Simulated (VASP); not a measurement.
A run of VASP 6.6.1 is set up as follows.

File INCAR:

```
PREC = Accurate
ENCUT = 520
EDIFF = 1E-7
ISMEAR = 0
SIGMA = 0.1
LREAL = False
LASPH = True
NELM = 80
ALGO = Normal
ISIF = 2
LWAVE = False
LCHARG = False
GGA = PE
NBANDS = 11
```

KPOINTS

```
Automatic mesh
0
Gamma
  6 6 6
```

The input POSCAR:

```
MgSe
1.0
    0.0000000000      2.9689276942      2.9689276942
    2.9689276942      0.0000000000      2.9689276942
    2.9689276942      2.9689276942      0.0000000000
Mg Se
1 1
Direct
    0.0000000000      0.0000000000      0.0000000000
    0.2500000000      0.2500000000      0.2500000000
```

Potentials or basis: VASP PAW PBE potentials, release 64 (Mg, Se).

The run is started by

```bash
$ cat potpaw_PBE.64/Mg/POTCAR potpaw_PBE.64/Se/POTCAR > POTCAR
$ mpirun -np 1 vasp_std > vasp.out
```

(1) Estimate the band gap on the k mesh.

(2) Predict the pressure.

Answers

(1) 2.66 eV, direct.

(2) 1.3 GPa.

Timing: the PBE single point behind this (2 atoms in its input) needed 15 s of wall time on one MPI rank of Intel Xeon Platinum 8488C (Sapphire Rapids). The host was shared, so the time is rough.
